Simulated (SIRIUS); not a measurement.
# Si (Fd-3m) in SIRIUS: equation of state, part 2 of 2

SIRIUS 7.10.0. Earlier steps stand in the parts before.

## Step 5: Single point, PBEsol, 20.57 Å³/atom (volume scaled by 1.02)

sirius.json reads:

```json
{
  "control": {
    "processing_unit": "cpu",
    "verbosity": 2,
    "num_bands_to_print": 10,
    "print_forces": true,
    "print_stress": true
  },
  "parameters": {
    "electronic_structure_method": "pseudopotential",
    "xc_functionals": ["XC_GGA_X_PBE_SOL", "XC_GGA_C_PBE_SOL"],
    "gk_cutoff": 6.0,
    "pw_cutoff": 12.0,
    "ngridk": [8, 8, 8],
    "shiftk": [0, 0, 0],
    "smearing": "fermi_dirac",
    "smearing_width": 0.0018374661,
    "num_bands": 10,
    "num_mag_dims": 0,
    "num_dft_iter": 100,
    "energy_tol": 1e-08,
    "density_tol": 1e-06
  },
  "iterative_solver": {
    "type": "davidson",
    "min_tolerance": 1e-09,
    "tolerance_scale": [0.1, 0.25]
  },
  "mixer": {
    "type": "anderson",
    "beta": 0.7,
    "max_history": 8
  },
  "settings": {
    "tol_ne": 1e-10,
    "pseudo_grid_cutoff": 6.5
  },
  "unit_cell": {
    "lattice_vectors": [
      [0.0, 5.177617554098, 5.177617554098],
      [5.177617554098, 0.0, 5.177617554098],
      [5.177617554098, 5.177617554098, 0.0]
    ],
    "atom_coordinate_units": "lattice",
    "atom_types": ["Si"],
    "atom_files": {
      "Si": "Si.json"
    },
    "atoms": {
      "Si": [
        [0.5, 0.5, 0.5],
        [0.75, 0.75, 0.75]
      ]
    }
  }
}
```

Potentials or basis: PseudoDojo 0.4.1 PBEsol standard (scalar relativistic).

On the command line:

```bash
$ upf_to_json Si.upf
$ OMP_NUM_THREADS=1 sirius.scf --input=sirius.json --output=out.json --task=0
```

The program printed:

```text
[info] SIRIUS version : 7.10.0
[info] number of MPI ranks           : 1
[info] MPI grid                      : 1 1
[info] maximum number of OMP threads : 1
[fft] FFT context for density and potential
[fft] =====================================
[fft]   comm size                             : 1
[fft]   plane wave cutoff                     : 12
[fft]   grid size                             : 30 30 30   total : 27000
[fft]   grid limits                           : -14 15   -14 15   -14 15
[fft]   number of G-vectors within the cutoff : 3996
[fft]   local number of G-vectors             : 3996
[fft]   number of G-shells                    : 249
[fft] FFT context for coarse grid
[fft] =====================================
[fft]   comm size                             : 1
[fft]   plane wave cutoff                     : 12
[fft]   grid size                             : 30 30 30   total : 27000
[fft]   grid limits                           : -14 15   -14 15   -14 15
[fft]   number of G-vectors within the cutoff : 3996
[fft]   local number of G-vectors             : 3996
[fft]   number of G-shells                    : 249
[unit cell] lattice vectors
[unit cell]   a1 :       0.0000000000      5.1776175541      5.1776175541
[unit cell]   a2 :       5.1776175541      0.0000000000      5.1776175541
[unit cell]   a3 :       5.1776175541      5.1776175541      0.0000000000
[unit cell] reciprocal lattice vectors
[unit cell]   b1 :      -0.6067641383      0.6067641383      0.6067641383
[unit cell]   b2 :       0.6067641383     -0.6067641383      0.6067641383
[unit cell]   b3 :       0.6067641383      0.6067641383     -0.6067641383
[unit cell] unit cell volume :       277.60027994 [a.u.^3]
[unit cell] 1/sqrt(omega)    :         0.06001918
[unit cell] MT volume        :         0.00000000 ( 0.00%)
[unit cell] IT volume        :       277.60027994 (100.00%)
[unit cell] number of atom types : 1
[unit cell] type id : 0 symbol : Si mt_radius :  15.090000 num_atoms : 2
[unit cell] total number of atoms : 2
[unit cell] number of symmetry classes : 1
[unit cell] number of PAW atoms : 0
[unit cell] atom id  type id  class id             position                      vector_field
[unit cell] ------------------------------------------------------------------------------------------
[... 300 lines left out ...]
[find] total charge          : 8.000000
[find] Energy
[find] --------------------------------------------------------------------------------
[find] valence_eval_sum               :       0.26185210
[find] <rho|V^{XC}>                   :      -3.20741135
[find] <rho|E^{XC}>                   :      -3.05915490
[find] <mag|B^{XC}>                   :       0.00000000
[find] <rho|V^{H}>                    :       1.09893587
[find] one-electron contribution      :       2.37032757 (Ha),       4.74065514 (Ry)
[find] hartree contribution           :       0.54946794
[find] xc contribution                :      -3.05915490
[find] ewald contribution             :      -8.32320733
[find] PAW contribution               :       0.00000000
[find] smearing (-TS)                 :      -0.00000185
[find] SCF correction                 :       0.00000002
[find] Total energy                   :      -8.46256670 (Ha),     -16.92513340 (Ry)
[find] Free energy (E-TS)             :      -8.46256855 (Ha),     -16.92513709 (Ry)
[find] band gap (eV)                  :       0.54876217
[find] Efermi                         :       0.22624668
[ground_state] === stress tensor components [kbar] ===
[ground_state] === stress_kin ===
[ground_state] -2139.170242    0.000000    0.000000
[ground_state]     0.000000-2139.170242   -0.000000
[ground_state]     0.000000   -0.000000-2139.170242
[ground_state] === stress_har ===
[ground_state]  -194.114870    0.000000    0.000000
[ground_state]     0.000000 -194.114870   -0.000000
[ground_state]     0.000000   -0.000000 -194.114870
[ground_state] === stress_ewald ===
[ground_state]  2940.405077   -0.000000   -0.000000
[ground_state]    -0.000000 2940.405077    0.000000
[ground_state]    -0.000000    0.000000 2940.405077
[ground_state] === stress_vloc ===
[ground_state]   299.435120   -0.000000   -0.000000
[ground_state]    -0.000000  299.435120    0.000000
[ground_state]    -0.000000    0.000000  299.435120
[ground_state] === stress_xc ===
[ground_state]   157.201872   -0.000000   -0.000000
[ground_state]    -0.000000  157.201872    0.000000
[ground_state]    -0.000000    0.000000  157.201872
[ground_state] === stress_core ===
[ground_state]   765.401537   -0.000000   -0.000000
[ground_state]    -0.000000  765.401537    0.000000
[ground_state]    -0.000000    0.000000  765.401537
[ground_state] === stress_nonloc ===
[ground_state] -1805.478030    0.000000   -0.000000
[ground_state]     0.000000-1805.478030   -0.000000
[ground_state]    -0.000000   -0.000000-1805.478030
[ground_state] === stress_us_nl ===
[ground_state] -1805.478030    0.000000   -0.000000
[ground_state]     0.000000-1805.478030   -0.000000
[ground_state]    -0.000000   -0.000000-1805.478030
[ground_state] === stress_total ===
[ground_state]    23.680463   -0.000000   -0.000000
[ground_state]    -0.000000   23.680463   -0.000000
[ground_state]    -0.000000   -0.000000   23.680463
[ground_state] ==== total Forces in Ha/bohr =====
[ground_state] atom:    0, force:      -0.0000000     -0.0000000     -0.0000000
[ground_state] atom:    1, force:       0.0000000      0.0000000      0.0000000
[ground_state] ==== ultrasoft contribution from Qij =====
[ground_state] atom:    0, force:       0.0000000      0.0000000      0.0000000
[ground_state] atom:    1, force:       0.0000000      0.0000000      0.0000000
[ground_state] ==== non-local contribution from Beta-projector =====
[ground_state] atom:    0, force:      -0.0000000      0.0000000     -0.0000000
[ground_state] atom:    1, force:       0.0000000      0.0000000      0.0000000
[ground_state] ==== contribution from local potential =====
[ground_state] atom:    0, force:       0.0000000      0.0000000      0.0000000
[ground_state] atom:    1, force:      -0.0000000     -0.0000000     -0.0000000
[ground_state] ==== contribution from core density =====
[ground_state] atom:    0, force:       0.0000000      0.0000000      0.0000000
[ground_state] atom:    1, force:      -0.0000000      0.0000000     -0.0000000
[ground_state] ==== Ewald forces from ions =====
[ground_state] atom:    0, force:      -0.0000000     -0.0000000     -0.0000000
[ground_state] atom:    1, force:       0.0000000      0.0000000      0.0000000
[~DFT_ground_state] local op. applied: 7715
[~DFT_ground_state] evp. work count: 3441.47
[~DFT_ground_state] number of iterative solver steps: 1079
```

Hardware: 1 thread of Arm Neoverse V1, shared host.

Results:

* Free energy: -230.2782 eV
* Pressure: -2.4 GPa
* Band gap on the k mesh: 0.55 eV

## Step 6: Single point, PBEsol, 20.97 Å³/atom (volume scaled by 1.04)

sirius.json, as its differences from that of step 5:

```diff
@@ -39,5 +39,5 @@
     "lattice_vectors": [
-      [0.0, 5.177617554098, 5.177617554098],
-      [5.177617554098, 0.0, 5.177617554098],
-      [5.177617554098, 5.177617554098, 0.0]
+      [0.0, 5.211239389342, 5.211239389342],
+      [5.211239389342, 0.0, 5.211239389342],
+      [5.211239389342, 5.211239389342, 0.0]
     ],
```

Potentials or basis: PseudoDojo 0.4.1 PBEsol standard (scalar relativistic).

On the command line:

```bash
$ upf_to_json Si.upf
$ OMP_NUM_THREADS=1 sirius.scf --input=sirius.json --output=out.json --task=0
```

Results (log left out):

* Free energy: -230.2624 eV
* Pressure: -3.9 GPa
* Band gap on the k mesh: 0.58 eV

## Step 7: Single point, PBEsol, 21.37 Å³/atom (volume scaled by 1.06)

sirius.json, as its differences from that of step 6:

```diff
@@ -39,5 +39,5 @@
     "lattice_vectors": [
-      [0.0, 5.211239389342, 5.211239389342],
-      [5.211239389342, 0.0, 5.211239389342],
-      [5.211239389342, 5.211239389342, 0.0]
+      [0.0, 5.244432891893, 5.244432891893],
+      [5.244432891893, 0.0, 5.244432891893],
+      [5.244432891893, 5.244432891893, 0.0]
     ],
```

On the command line:

```bash
$ upf_to_json Si.upf
$ OMP_NUM_THREADS=1 sirius.scf --input=sirius.json --output=out.json --task=0
```

Results (log left out):

```
Free energy            : -230.2392 eV
Pressure               : -5.3 GPa
Band gap on the k mesh : 0.61 eV
```

## Step 8: Equation of state, PBEsol

This step only gathers the single runs of the series.

Results:

```
Equilibrium volume                      : 20.03 Å³/atom
Bulk modulus                            : 93 GPa
Pressure derivative of the bulk modulus : 4.2
```

Energy against volume, from the lowest point:
```tsv
volume (Å³/atom)	energy (meV/atom)
18.955	18.18
19.358	6.67
19.761	0.80
20.165	0.00
20.568	3.79
20.971	11.69
21.375	23.28
```
